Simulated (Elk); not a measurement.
## Band table of CuI

```
CELL_PARAMETERS angstrom
4.09020 0.00000 0.00000
0.00000 4.09020 0.00000
0.00000 0.00000 6.55146
ATOMIC_POSITIONS crystal
Cu 0.50000 0.50000 0.00000
Cu 0.00000 0.00000 0.00000
I 0.50000 0.00000 0.25697
I 0.00000 0.50000 0.74303
```

Atom numbers follow the list: Cu1, Cu2, I3, I4.

Structure from Materials Project entry mp-22863 (possibly hypothetical), not relaxed further.

Spin–orbit coupling is left out, though it moves levels of the heavy atoms by tenths of an eV or more.

All numbers below come from DFT, PBE, all-electron APW+lo, Dirac cores, scalar-relativistic bands (Elk 11.2.3 with local patches).

Sampling and basis: a Γ-centred 7×7×4 k mesh, Fermi–Dirac smearing of 0.0136 eV, R·Kmax = 8 on the mean sphere radius, lmax = 10, no spin polarisation; no run of a second program bears this one out, and levels, gaps and moments can depend on Elk's basis and start.

Path points, in fractions of the reciprocal vectors: Γ (0.000, 0.000, 0.000), X (0.000, 0.500, 0.000), M (0.500, 0.500, 0.000), Z (0.000, 0.000, 0.500), R (0.000, 0.500, 0.500), A (0.500, 0.500, 0.500). Levels in eV from the valence-band top; bands 17 to 42, counted from the lowest band of the run. The gap is 1.59 eV, direct at Γ.

```
# k(1/Å) point b17 b18 b19 b20 b21 b22 b23 b24 b25 b26 b27 b28 b29 b30 b31 b32 b33 b34 b35 b36 b37 b38 b39 b40 b41 b42
0.000 Γ -13.93 -13.24 -5.81 -3.77 -3.57 -3.57 -3.28 -3.28 -2.62 -1.96 -1.83 -1.47 -1.35 -1.35 -1.13 -0.79 0.00 0.00 1.59 3.03 3.38 4.96 4.96 5.05 8.48 8.77
0.059 - -13.92 -13.24 -5.80 -3.77 -3.59 -3.57 -3.31 -3.28 -2.62 -1.96 -1.83 -1.47 -1.38 -1.36 -1.12 -0.78 -0.05 0.00 1.65 3.06 3.42 4.94 4.98 5.08 8.48 8.82
0.118 - -13.90 -13.24 -5.77 -3.78 -3.64 -3.56 -3.40 -3.28 -2.60 -1.96 -1.83 -1.48 -1.46 -1.38 -1.10 -0.75 -0.18 -0.01 1.81 3.12 3.53 4.91 5.01 5.19 8.47 8.95
0.177 - -13.88 -13.23 -5.72 -3.80 -3.73 -3.56 -3.52 -3.28 -2.58 -1.96 -1.83 -1.55 -1.50 -1.41 -1.07 -0.73 -0.34 -0.02 2.01 3.17 3.71 4.93 5.08 5.35 8.37 8.77
0.236 - -13.84 -13.22 -5.66 -3.88 -3.85 -3.63 -3.54 -3.28 -2.56 -1.96 -1.85 -1.62 -1.53 -1.45 -1.04 -0.73 -0.50 -0.04 2.24 3.22 3.86 5.08 5.17 5.54 8.11 8.76
0.295 - -13.79 -13.21 -5.58 -4.05 -3.98 -3.68 -3.53 -3.28 -2.52 -1.96 -1.88 -1.66 -1.56 -1.50 -0.99 -0.76 -0.65 -0.06 2.46 3.26 3.95 5.27 5.42 5.72 7.78 8.54
0.354 - -13.74 -13.20 -5.49 -4.25 -4.13 -3.70 -3.51 -3.28 -2.48 -1.97 -1.92 -1.69 -1.60 -1.55 -0.94 -0.80 -0.77 -0.09 2.68 3.30 3.99 5.40 5.86 5.90 7.45 8.18
0.414 - -13.68 -13.20 -5.40 -4.46 -4.27 -3.72 -3.49 -3.29 -2.43 -1.97 -1.96 -1.72 -1.64 -1.61 -0.89 -0.87 -0.86 -0.12 2.89 3.33 4.05 5.55 5.92 6.43 7.13 7.86
0.473 - -13.62 -13.20 -5.30 -4.66 -4.38 -3.75 -3.47 -3.30 -2.37 -1.99 -1.97 -1.74 -1.69 -1.67 -0.94 -0.92 -0.83 -0.16 3.08 3.37 4.13 5.70 5.88 6.85 6.88 7.57
0.532 - -13.55 -13.21 -5.23 -4.83 -4.46 -3.81 -3.45 -3.31 -2.31 -2.01 -1.97 -1.77 -1.74 -1.74 -1.00 -0.97 -0.76 -0.21 3.26 3.42 4.25 5.77 5.86 6.62 7.05 7.31
0.591 - -13.49 -13.22 -5.18 -4.96 -4.47 -3.88 -3.43 -3.32 -2.24 -2.02 -1.97 -1.81 -1.80 -1.79 -1.04 -1.02 -0.69 -0.27 3.40 3.47 4.39 5.60 6.03 6.45 6.94 7.08
0.650 - -13.43 -13.25 -5.18 -5.07 -4.42 -3.97 -3.41 -3.33 -2.17 -2.01 -1.97 -1.88 -1.83 -1.83 -1.06 -1.05 -0.61 -0.33 3.51 3.53 4.56 5.40 6.19 6.36 6.75 6.88
0.709 - -13.37 -13.28 -5.18 -5.14 -4.32 -4.09 -3.39 -3.35 -2.10 -2.00 -1.97 -1.95 -1.86 -1.86 -1.08 -1.07 -0.54 -0.39 3.57 3.57 4.76 5.18 6.35 6.36 6.56 6.69
0.768 X -13.32 -13.32 -5.17 -5.17 -4.21 -4.21 -3.37 -3.37 -2.03 -2.03 -1.98 -1.98 -1.87 -1.87 -1.08 -1.08 -0.46 -0.46 3.59 3.59 4.96 4.96 6.42 6.42 6.52 6.52
0.827 - -13.32 -13.32 -5.17 -5.17 -4.20 -4.20 -3.38 -3.38 -2.04 -2.04 -1.98 -1.98 -1.86 -1.86 -1.09 -1.09 -0.49 -0.49 3.61 3.61 4.99 4.99 6.00 6.00 6.95 6.95
0.886 - -13.31 -13.31 -5.17 -5.17 -4.18 -4.18 -3.41 -3.41 -2.07 -2.07 -1.98 -1.98 -1.84 -1.84 -1.10 -1.10 -0.56 -0.56 3.67 3.67 5.08 5.08 5.58 5.58 7.40 7.40
0.945 - -13.29 -13.29 -5.17 -5.17 -4.16 -4.16 -3.45 -3.45 -2.09 -2.09 -1.99 -1.99 -1.82 -1.82 -1.13 -1.13 -0.65 -0.65 3.70 3.70 4.98 4.98 5.47 5.47 7.81 7.81
1.004 - -13.26 -13.26 -5.18 -5.18 -4.12 -4.12 -3.50 -3.50 -2.12 -2.12 -2.02 -2.02 -1.79 -1.79 -1.17 -1.17 -0.74 -0.74 3.68 3.68 4.61 4.61 5.78 5.78 8.12 8.12
1.064 - -13.24 -13.24 -5.20 -5.20 -4.08 -4.08 -3.56 -3.56 -2.15 -2.15 -2.04 -2.04 -1.76 -1.76 -1.22 -1.22 -0.81 -0.81 3.60 3.60 4.24 4.24 6.23 6.23 8.26 8.26
1.123 - -13.20 -13.20 -5.23 -5.23 -4.03 -4.03 -3.61 -3.61 -2.17 -2.17 -2.07 -2.07 -1.74 -1.74 -1.28 -1.28 -0.87 -0.87 3.48 3.48 3.91 3.91 6.76 6.76 8.31 8.31
1.182 - -13.17 -13.17 -5.27 -5.27 -3.97 -3.97 -3.65 -3.65 -2.20 -2.20 -2.09 -2.09 -1.72 -1.72 -1.34 -1.34 -0.92 -0.92 3.31 3.31 3.63 3.63 7.34 7.34 8.36 8.36
1.241 - -13.14 -13.14 -5.32 -5.32 -3.91 -3.91 -3.69 -3.69 -2.24 -2.24 -2.09 -2.09 -1.71 -1.71 -1.39 -1.39 -0.96 -0.96 3.13 3.13 3.41 3.41 7.92 7.92 8.47 8.47
1.300 - -13.11 -13.11 -5.37 -5.37 -3.85 -3.85 -3.71 -3.71 -2.28 -2.28 -2.08 -2.08 -1.70 -1.70 -1.45 -1.45 -0.99 -0.99 2.96 2.96 3.23 3.23 8.44 8.44 8.66 8.66
1.359 - -13.08 -13.08 -5.43 -5.43 -3.80 -3.80 -3.72 -3.72 -2.31 -2.31 -2.05 -2.05 -1.69 -1.69 -1.50 -1.50 -1.02 -1.02 2.82 2.82 3.08 3.08 8.71 8.71 9.06 9.06
1.418 - -13.06 -13.06 -5.47 -5.47 -3.76 -3.76 -3.72 -3.72 -2.34 -2.34 -2.02 -2.02 -1.68 -1.68 -1.56 -1.56 -1.04 -1.04 2.72 2.72 2.96 2.96 8.92 8.92 9.42 9.42
1.477 - -13.05 -13.05 -5.50 -5.50 -3.74 -3.74 -3.71 -3.71 -2.35 -2.35 -1.98 -1.98 -1.67 -1.67 -1.62 -1.62 -1.05 -1.05 2.67 2.67 2.89 2.89 9.13 9.13 9.65 9.65
1.536 M -13.05 -13.05 -5.51 -5.51 -3.74 -3.74 -3.71 -3.71 -2.36 -2.36 -1.97 -1.97 -1.65 -1.65 -1.65 -1.65 -1.05 -1.05 2.65 2.65 2.86 2.86 9.26 9.26 9.65 9.65
1.600 - -13.05 -13.05 -5.50 -5.50 -3.75 -3.74 -3.73 -3.70 -2.35 -2.35 -1.99 -1.98 -1.69 -1.65 -1.62 -1.60 -1.05 -1.04 2.66 2.68 2.89 2.90 9.02 9.22 9.63 9.72
1.664 - -13.08 -13.05 -5.47 -5.46 -3.80 -3.76 -3.73 -3.69 -2.33 -2.33 -2.04 -2.00 -1.72 -1.65 -1.55 -1.55 -1.05 -1.02 2.68 2.78 2.97 2.99 8.66 9.09 9.56 9.56
1.728 - -13.12 -13.06 -5.42 -5.40 -3.91 -3.78 -3.71 -3.67 -2.31 -2.30 -2.09 -2.03 -1.74 -1.66 -1.48 -1.45 -1.05 -1.00 2.72 2.93 3.10 3.15 8.29 8.87 9.28 9.42
1.792 - -13.18 -13.07 -5.35 -5.30 -4.05 -3.79 -3.70 -3.65 -2.28 -2.25 -2.13 -2.06 -1.75 -1.66 -1.40 -1.34 -1.05 -0.97 2.78 3.12 3.28 3.37 7.95 8.60 8.89 9.18
1.856 - -13.24 -13.08 -5.27 -5.19 -4.19 -3.81 -3.68 -3.63 -2.27 -2.20 -2.16 -2.07 -1.75 -1.67 -1.32 -1.23 -1.04 -0.94 2.84 3.31 3.54 3.62 7.65 8.33 8.42 8.76
1.920 - -13.31 -13.10 -5.20 -5.05 -4.32 -3.82 -3.66 -3.60 -2.28 -2.16 -2.13 -2.07 -1.74 -1.67 -1.22 -1.13 -1.04 -0.90 2.93 3.46 3.88 3.90 7.41 7.90 8.09 8.11
1.983 - -13.39 -13.11 -5.15 -4.89 -4.41 -3.82 -3.64 -3.58 -2.31 -2.15 -2.06 -2.06 -1.73 -1.68 -1.11 -1.04 -1.03 -0.87 3.02 3.55 4.17 4.28 7.26 7.35 7.49 7.91
2.047 - -13.47 -13.13 -5.15 -4.71 -4.43 -3.82 -3.62 -3.55 -2.34 -2.12 -2.03 -1.99 -1.70 -1.68 -1.04 -0.99 -0.93 -0.82 3.13 3.55 4.39 4.74 6.81 6.90 7.22 7.58
2.111 - -13.56 -13.15 -5.22 -4.52 -4.37 -3.82 -3.61 -3.51 -2.39 -2.06 -2.01 -1.92 -1.68 -1.67 -1.04 -0.86 -0.85 -0.77 3.23 3.46 4.52 5.24 6.30 6.37 7.15 7.33
2.175 - -13.63 -13.17 -5.33 -4.32 -4.26 -3.81 -3.60 -3.48 -2.43 -2.00 -1.99 -1.87 -1.66 -1.64 -1.04 -0.78 -0.72 -0.70 3.28 3.34 4.52 5.79 5.82 5.91 6.73 7.61
2.239 - -13.70 -13.18 -5.44 -4.12 -4.11 -3.80 -3.59 -3.44 -2.47 -1.98 -1.91 -1.84 -1.62 -1.60 -1.05 -0.72 -0.62 -0.58 3.03 3.42 4.41 5.41 5.56 6.34 6.38 8.01
2.303 - -13.77 -13.20 -5.54 -3.98 -3.90 -3.79 -3.58 -3.40 -2.51 -1.97 -1.82 -1.81 -1.56 -1.56 -1.05 -0.69 -0.52 -0.44 2.73 3.44 4.20 5.11 5.31 5.99 6.99 8.33
2.367 - -13.82 -13.21 -5.63 -3.85 -3.78 -3.71 -3.58 -3.36 -2.55 -1.96 -1.82 -1.70 -1.53 -1.50 -1.07 -0.69 -0.40 -0.30 2.42 3.40 3.95 4.94 5.16 5.67 7.61 8.49
2.431 - -13.87 -13.23 -5.71 -3.78 -3.74 -3.57 -3.53 -3.33 -2.58 -1.96 -1.82 -1.58 -1.51 -1.45 -1.09 -0.70 -0.27 -0.18 2.12 3.29 3.72 4.89 5.06 5.41 8.18 8.58
2.495 - -13.90 -13.23 -5.76 -3.78 -3.65 -3.57 -3.40 -3.30 -2.60 -1.96 -1.83 -1.49 -1.47 -1.40 -1.11 -0.74 -0.14 -0.08 1.85 3.16 3.54 4.91 5.00 5.21 8.45 8.83
2.558 - -13.92 -13.24 -5.80 -3.77 -3.59 -3.57 -3.31 -3.28 -2.62 -1.96 -1.83 -1.47 -1.38 -1.36 -1.12 -0.78 -0.04 -0.02 1.66 3.06 3.42 4.95 4.97 5.09 8.48 8.83
2.622 Γ -13.93 -13.24 -5.81 -3.77 -3.57 -3.57 -3.28 -3.28 -2.62 -1.96 -1.83 -1.47 -1.35 -1.35 -1.13 -0.79 0.00 0.00 1.59 3.03 3.38 4.96 4.96 5.05 8.48 8.77
2.682 - -13.92 -13.25 -5.79 -3.79 -3.58 -3.58 -3.27 -3.27 -2.62 -1.96 -1.83 -1.47 -1.35 -1.35 -1.13 -0.82 -0.01 -0.01 1.65 3.03 3.39 4.99 4.99 5.02 8.27 8.83
2.742 - -13.91 -13.27 -5.74 -3.84 -3.59 -3.59 -3.25 -3.25 -2.62 -1.95 -1.83 -1.47 -1.34 -1.34 -1.13 -0.90 -0.04 -0.04 1.81 3.05 3.42 4.95 5.05 5.05 7.85 8.89
2.802 - -13.88 -13.30 -5.67 -3.93 -3.61 -3.61 -3.22 -3.22 -2.62 -1.94 -1.83 -1.47 -1.33 -1.33 -1.13 -1.00 -0.08 -0.08 2.05 3.07 3.45 4.84 5.16 5.16 7.41 8.59
2.862 - -13.85 -13.33 -5.56 -4.04 -3.63 -3.63 -3.19 -3.19 -2.62 -1.92 -1.83 -1.47 -1.32 -1.32 -1.13 -1.11 -0.14 -0.14 2.33 3.11 3.50 4.72 5.28 5.28 6.99 8.25
2.922 - -13.82 -13.38 -5.44 -4.17 -3.65 -3.65 -3.16 -3.16 -2.62 -1.91 -1.83 -1.47 -1.30 -1.30 -1.21 -1.14 -0.19 -0.19 2.62 3.14 3.54 4.61 5.42 5.42 6.63 7.93
2.982 - -13.79 -13.42 -5.32 -4.31 -3.67 -3.67 -3.13 -3.13 -2.62 -1.89 -1.83 -1.47 -1.29 -1.29 -1.28 -1.14 -0.24 -0.24 2.90 3.17 3.56 4.51 5.55 5.55 6.34 7.65
3.042 - -13.76 -13.45 -5.21 -4.42 -3.68 -3.68 -3.12 -3.12 -2.62 -1.88 -1.83 -1.47 -1.33 -1.28 -1.28 -1.14 -0.27 -0.27 3.14 3.20 3.54 4.44 5.64 5.64 6.15 7.47
3.102 Z -13.75 -13.46 -5.17 -4.47 -3.68 -3.68 -3.11 -3.11 -2.62 -1.87 -1.83 -1.47 -1.34 -1.28 -1.28 -1.14 -0.28 -0.28 3.21 3.24 3.51 4.42 5.67 5.67 6.09 7.41
3.161 - -13.74 -13.46 -5.17 -4.47 -3.69 -3.68 -3.14 -3.12 -2.62 -1.87 -1.83 -1.47 -1.37 -1.30 -1.26 -1.12 -0.30 -0.28 3.23 3.25 3.56 4.46 5.59 5.67 6.08 7.50
3.220 - -13.73 -13.45 -5.17 -4.48 -3.72 -3.67 -3.21 -3.12 -2.60 -1.88 -1.83 -1.48 -1.44 -1.33 -1.23 -1.08 -0.35 -0.28 3.25 3.28 3.74 4.59 5.39 5.68 6.07 7.73
3.279 - -13.70 -13.44 -5.18 -4.50 -3.77 -3.66 -3.32 -3.13 -2.59 -1.90 -1.83 -1.51 -1.50 -1.38 -1.19 -1.03 -0.42 -0.28 3.24 3.29 4.04 4.79 5.19 5.69 6.08 8.02
3.338 - -13.67 -13.42 -5.19 -4.54 -3.81 -3.64 -3.45 -3.14 -2.56 -1.91 -1.85 -1.57 -1.53 -1.43 -1.14 -0.97 -0.49 -0.28 3.18 3.28 4.36 5.02 5.11 5.70 6.13 8.17
3.397 - -13.64 -13.40 -5.22 -4.61 -3.86 -3.62 -3.55 -3.16 -2.52 -1.93 -1.89 -1.62 -1.56 -1.48 -1.08 -0.92 -0.56 -0.28 3.07 3.23 4.48 5.22 5.38 5.72 6.29 7.87
3.456 - -13.59 -13.37 -5.26 -4.72 -3.88 -3.63 -3.59 -3.17 -2.48 -1.95 -1.92 -1.66 -1.60 -1.54 -1.01 -0.86 -0.62 -0.28 2.91 3.15 4.48 5.35 5.73 5.91 6.56 7.56
3.515 - -13.55 -13.35 -5.33 -4.87 -3.89 -3.67 -3.57 -3.20 -2.43 -1.97 -1.96 -1.70 -1.64 -1.60 -0.95 -0.79 -0.66 -0.29 2.74 3.03 4.50 5.41 5.74 6.53 6.88 7.26
3.575 - -13.50 -13.33 -5.40 -5.03 -3.87 -3.69 -3.54 -3.22 -2.37 -1.99 -1.99 -1.73 -1.69 -1.67 -0.88 -0.73 -0.69 -0.30 2.57 2.89 4.55 5.44 5.76 6.98 7.17 7.18
3.634 - -13.45 -13.31 -5.47 -5.18 -3.84 -3.68 -3.51 -3.25 -2.31 -2.00 -2.00 -1.77 -1.74 -1.74 -0.83 -0.71 -0.66 -0.31 2.42 2.74 4.63 5.45 5.78 6.73 7.38 7.79
3.693 - -13.41 -13.30 -5.53 -5.32 -3.80 -3.67 -3.47 -3.28 -2.25 -2.01 -2.00 -1.81 -1.80 -1.79 -0.79 -0.72 -0.60 -0.34 2.31 2.60 4.74 5.42 5.81 6.50 7.53 8.23
3.752 - -13.37 -13.30 -5.57 -5.43 -3.75 -3.67 -3.44 -3.31 -2.18 -2.01 -2.00 -1.88 -1.84 -1.83 -0.76 -0.73 -0.54 -0.36 2.25 2.46 4.87 5.36 5.86 6.31 7.66 8.33
3.811 - -13.34 -13.30 -5.58 -5.52 -3.72 -3.67 -3.41 -3.34 -2.10 -2.00 -1.99 -1.95 -1.87 -1.86 -0.74 -0.73 -0.49 -0.40 2.23 2.35 5.01 5.26 5.93 6.15 7.81 8.19
3.870 R -13.31 -13.31 -5.57 -5.57 -3.69 -3.69 -3.37 -3.37 -2.03 -2.03 -1.99 -1.99 -1.88 -1.88 -0.73 -0.73 -0.44 -0.44 2.27 2.27 5.14 5.14 6.03 6.03 7.99 7.99
3.929 - -13.31 -13.31 -5.56 -5.56 -3.69 -3.69 -3.38 -3.38 -2.04 -2.04 -1.99 -1.99 -1.87 -1.87 -0.76 -0.76 -0.45 -0.45 2.31 2.31 5.15 5.15 5.98 5.98 8.04 8.04
3.988 - -13.30 -13.30 -5.54 -5.54 -3.70 -3.70 -3.42 -3.42 -2.07 -2.07 -1.99 -1.99 -1.84 -1.84 -0.85 -0.85 -0.47 -0.47 2.42 2.42 5.14 5.14 5.93 5.93 8.10 8.10
4.047 - -13.28 -13.28 -5.51 -5.51 -3.72 -3.72 -3.47 -3.47 -2.10 -2.10 -2.00 -2.00 -1.82 -1.82 -0.96 -0.96 -0.50 -0.50 2.58 2.58 5.02 5.02 6.03 6.03 8.02 8.02
4.106 - -13.26 -13.26 -5.47 -5.47 -3.77 -3.77 -3.52 -3.52 -2.13 -2.13 -2.01 -2.01 -1.79 -1.79 -1.08 -1.08 -0.55 -0.55 2.76 2.76 4.82 4.82 6.28 6.28 7.82 7.82
4.165 - -13.23 -13.23 -5.42 -5.42 -3.85 -3.85 -3.55 -3.55 -2.16 -2.16 -2.03 -2.03 -1.76 -1.76 -1.19 -1.19 -0.60 -0.60 2.95 2.95 4.60 4.60 6.58 6.58 7.63 7.63
4.224 - -13.20 -13.20 -5.37 -5.37 -3.94 -3.94 -3.58 -3.58 -2.19 -2.19 -2.05 -2.05 -1.74 -1.74 -1.28 -1.28 -0.67 -0.67 3.14 3.14 4.41 4.41 6.72 6.72 7.67 7.67
4.284 - -13.17 -13.17 -5.33 -5.33 -4.04 -4.04 -3.60 -3.60 -2.22 -2.22 -2.06 -2.06 -1.72 -1.72 -1.36 -1.36 -0.74 -0.74 3.33 3.33 4.25 4.25 6.59 6.59 7.88 7.88
4.343 - -13.14 -13.14 -5.30 -5.30 -4.12 -4.12 -3.62 -3.62 -2.24 -2.24 -2.08 -2.08 -1.71 -1.71 -1.43 -1.43 -0.81 -0.81 3.52 3.52 4.14 4.14 6.37 6.37 7.61 7.61
4.402 - -13.11 -13.11 -5.28 -5.28 -4.17 -4.17 -3.65 -3.65 -2.27 -2.27 -2.08 -2.08 -1.70 -1.70 -1.50 -1.50 -0.87 -0.87 3.69 3.69 4.07 4.07 6.17 6.17 7.24 7.24
4.461 - -13.08 -13.08 -5.28 -5.28 -4.18 -4.18 -3.68 -3.68 -2.29 -2.29 -2.08 -2.08 -1.70 -1.70 -1.56 -1.56 -0.92 -0.92 3.84 3.84 4.04 4.04 6.01 6.01 6.89 6.89
4.520 - -13.06 -13.06 -5.29 -5.29 -4.17 -4.17 -3.71 -3.71 -2.30 -2.30 -2.06 -2.06 -1.70 -1.70 -1.62 -1.62 -0.95 -0.95 3.96 3.96 4.04 4.04 5.94 5.94 6.57 6.57
4.579 - -13.05 -13.05 -5.31 -5.31 -4.16 -4.16 -3.73 -3.73 -2.31 -2.31 -2.05 -2.05 -1.71 -1.71 -1.64 -1.64 -0.97 -0.97 4.03 4.03 4.05 4.05 5.95 5.95 6.31 6.31
4.638 A -13.04 -13.04 -5.31 -5.31 -4.15 -4.15 -3.75 -3.75 -2.31 -2.31 -2.04 -2.04 -1.72 -1.72 -1.65 -1.65 -0.98 -0.98 4.05 4.05 4.06 4.06 6.01 6.01 6.17 6.17
4.702 - -13.05 -13.05 -5.31 -5.30 -4.17 -4.14 -3.75 -3.72 -2.31 -2.31 -2.06 -2.04 -1.73 -1.69 -1.65 -1.64 -0.98 -0.96 4.00 4.01 4.05 4.07 5.89 6.03 6.24 6.39
4.766 - -13.07 -13.06 -5.32 -5.26 -4.23 -4.13 -3.75 -3.66 -2.31 -2.29 -2.09 -2.04 -1.74 -1.65 -1.61 -1.61 -0.98 -0.92 3.90 3.91 4.05 4.13 5.81 6.08 6.45 6.77
4.830 - -13.10 -13.08 -5.32 -5.19 -4.30 -4.10 -3.75 -3.60 -2.31 -2.26 -2.11 -2.05 -1.75 -1.66 -1.56 -1.49 -0.98 -0.86 3.76 3.77 4.06 4.21 5.83 6.16 6.75 7.21
4.894 - -13.14 -13.10 -5.32 -5.10 -4.37 -4.07 -3.76 -3.53 -2.30 -2.22 -2.13 -2.05 -1.76 -1.66 -1.51 -1.37 -0.97 -0.77 3.61 3.65 4.07 4.34 5.93 6.27 7.08 7.71
4.958 - -13.19 -13.13 -5.32 -4.98 -4.43 -4.03 -3.77 -3.47 -2.31 -2.17 -2.13 -2.06 -1.75 -1.67 -1.45 -1.24 -0.97 -0.68 3.49 3.54 4.08 4.50 6.10 6.41 7.41 8.25
5.021 - -13.25 -13.16 -5.31 -4.85 -4.47 -3.98 -3.79 -3.41 -2.32 -2.11 -2.11 -2.06 -1.74 -1.67 -1.38 -1.14 -0.97 -0.58 3.42 3.47 4.09 4.71 6.30 6.58 7.64 8.29
5.085 - -13.31 -13.20 -5.30 -4.69 -4.51 -3.93 -3.80 -3.36 -2.34 -2.08 -2.05 -2.04 -1.73 -1.68 -1.30 -1.05 -0.97 -0.49 3.40 3.44 4.09 4.96 6.50 6.77 7.71 7.71
5.149 - -13.37 -13.24 -5.28 -4.53 -4.51 -3.89 -3.82 -3.32 -2.37 -2.04 -2.03 -1.98 -1.70 -1.68 -1.20 -1.00 -0.97 -0.41 3.43 3.46 4.08 5.24 6.50 6.99 7.40 7.40
5.213 - -13.44 -13.27 -5.25 -4.54 -4.32 -3.84 -3.83 -3.28 -2.40 -2.02 -1.97 -1.92 -1.67 -1.67 -1.09 -0.98 -0.97 -0.35 3.44 3.59 4.05 5.55 6.12 6.89 7.24 7.30
5.277 - -13.50 -13.31 -5.23 -4.54 -4.12 -3.83 -3.80 -3.25 -2.44 -1.99 -1.89 -1.87 -1.65 -1.64 -0.99 -0.98 -0.98 -0.31 3.45 3.78 4.00 5.62 5.84 6.40 6.84 7.30
5.341 - -13.56 -13.35 -5.21 -4.53 -3.91 -3.82 -3.77 -3.22 -2.48 -1.97 -1.83 -1.80 -1.62 -1.60 -1.02 -0.99 -0.85 -0.28 3.45 3.91 4.03 5.13 5.94 6.03 6.46 7.32
5.405 - -13.61 -13.38 -5.19 -4.52 -3.80 -3.74 -3.71 -3.19 -2.52 -1.94 -1.82 -1.71 -1.57 -1.56 -1.06 -1.00 -0.72 -0.27 3.44 3.78 4.32 4.68 5.52 6.09 6.16 7.57
5.469 - -13.66 -13.41 -5.18 -4.50 -3.77 -3.72 -3.52 -3.17 -2.55 -1.92 -1.82 -1.61 -1.54 -1.49 -1.11 -1.02 -0.59 -0.27 3.40 3.63 4.28 4.65 5.16 5.95 6.08 7.94
5.533 - -13.70 -13.43 -5.17 -4.49 -3.74 -3.70 -3.36 -3.15 -2.58 -1.90 -1.82 -1.52 -1.51 -1.43 -1.16 -1.05 -0.47 -0.27 3.35 3.47 3.96 4.85 4.98 5.81 6.07 8.05
5.596 - -13.72 -13.45 -5.17 -4.48 -3.71 -3.69 -3.23 -3.13 -2.60 -1.88 -1.82 -1.49 -1.44 -1.36 -1.21 -1.08 -0.37 -0.27 3.30 3.33 3.71 4.62 5.30 5.73 6.07 7.77
5.660 - -13.74 -13.46 -5.17 -4.47 -3.69 -3.68 -3.14 -3.12 -2.62 -1.88 -1.83 -1.47 -1.38 -1.31 -1.26 -1.12 -0.30 -0.28 3.24 3.26 3.56 4.47 5.56 5.69 6.08 7.51
5.724 Z -13.75 -13.46 -5.17 -4.47 -3.68 -3.68 -3.11 -3.11 -2.62 -1.87 -1.83 -1.47 -1.34 -1.28 -1.28 -1.14 -0.28 -0.28 3.21 3.24 3.51 4.42 5.67 5.67 6.09 7.41
5.785 - -13.75 -13.46 -5.18 -4.46 -3.69 -3.68 -3.14 -3.12 -2.62 -1.88 -1.83 -1.47 -1.36 -1.29 -1.27 -1.12 -0.29 -0.27 3.21 3.23 3.55 4.46 5.60 5.66 6.10 7.49
5.845 - -13.74 -13.44 -5.22 -4.43 -3.71 -3.67 -3.20 -3.12 -2.61 -1.89 -1.83 -1.48 -1.42 -1.33 -1.23 -1.09 -0.32 -0.27 3.14 3.27 3.69 4.57 5.44 5.64 6.16 7.68
5.905 - -13.74 -13.41 -5.26 -4.39 -3.74 -3.66 -3.29 -3.14 -2.59 -1.90 -1.83 -1.50 -1.48 -1.37 -1.18 -1.05 -0.36 -0.25 3.04 3.31 3.89 4.75 5.28 5.61 6.25 7.85
5.966 - -13.73 -13.38 -5.31 -4.37 -3.79 -3.64 -3.40 -3.15 -2.57 -1.91 -1.84 -1.55 -1.51 -1.41 -1.12 -1.02 -0.41 -0.23 2.90 3.34 4.12 4.97 5.21 5.58 6.37 7.94
6.026 - -13.72 -13.35 -5.35 -4.37 -3.84 -3.61 -3.51 -3.17 -2.55 -1.93 -1.86 -1.61 -1.54 -1.45 -1.07 -0.98 -0.45 -0.21 2.74 3.37 4.28 5.22 5.31 5.56 6.51 7.97
6.086 - -13.70 -13.31 -5.38 -4.41 -3.93 -3.59 -3.59 -3.20 -2.51 -1.94 -1.89 -1.65 -1.57 -1.50 -1.04 -0.94 -0.50 -0.20 2.61 3.39 4.35 5.45 5.56 5.60 6.64 8.05
6.147 - -13.67 -13.28 -5.39 -4.49 -4.05 -3.63 -3.56 -3.22 -2.47 -1.96 -1.93 -1.68 -1.60 -1.55 -1.03 -0.90 -0.54 -0.19 2.52 3.42 4.36 5.57 5.62 6.03 6.71 7.85
6.207 - -13.64 -13.25 -5.39 -4.59 -4.16 -3.65 -3.53 -3.24 -2.43 -1.97 -1.96 -1.70 -1.64 -1.60 -1.03 -0.86 -0.61 -0.19 2.51 3.44 4.36 5.61 5.72 6.52 6.72 7.64
6.268 - -13.60 -13.24 -5.37 -4.71 -4.26 -3.68 -3.51 -3.26 -2.38 -1.99 -1.97 -1.73 -1.68 -1.66 -1.03 -0.81 -0.69 -0.20 2.58 3.47 4.37 5.68 5.74 6.68 7.02 7.44
6.328 - -13.55 -13.23 -5.34 -4.83 -4.33 -3.72 -3.48 -3.28 -2.33 -2.01 -1.97 -1.76 -1.72 -1.71 -1.05 -0.79 -0.76 -0.22 2.72 3.50 4.40 5.69 5.79 6.60 7.25 7.38
6.388 - -13.51 -13.23 -5.29 -4.94 -4.38 -3.78 -3.45 -3.30 -2.27 -2.02 -1.97 -1.79 -1.77 -1.76 -1.06 -0.88 -0.71 -0.25 2.92 3.53 4.45 5.60 5.91 6.52 7.09 7.40
6.449 - -13.46 -13.24 -5.25 -5.03 -4.39 -3.87 -3.43 -3.32 -2.21 -2.02 -1.97 -1.84 -1.82 -1.80 -1.07 -0.97 -0.65 -0.29 3.15 3.56 4.53 5.47 6.06 6.44 6.94 7.14
6.509 - -13.41 -13.26 -5.21 -5.10 -4.36 -3.98 -3.41 -3.34 -2.15 -2.01 -1.97 -1.90 -1.84 -1.84 -1.07 -1.03 -0.59 -0.34 3.37 3.57 4.64 5.32 6.22 6.39 6.80 6.83
6.569 - -13.36 -13.28 -5.19 -5.15 -4.30 -4.09 -3.39 -3.35 -2.09 -1.99 -1.97 -1.96 -1.86 -1.86 -1.08 -1.07 -0.53 -0.40 3.53 3.58 4.79 5.15 6.37 6.37 6.57 6.66
6.630 X -13.32 -13.32 -5.17 -5.17 -4.21 -4.21 -3.37 -3.37 -2.03 -2.03 -1.98 -1.98 -1.87 -1.87 -1.08 -1.08 -0.46 -0.46 3.59 3.59 4.96 4.96 6.42 6.42 6.52 6.52
```

Cost: the Elk run behind this (4 atoms in its input) took 4.4 min on one thread of Arm Neoverse V1. Launch command: `OMP_NUM_THREADS=1 elk`. The host was shared, so the time is rough.
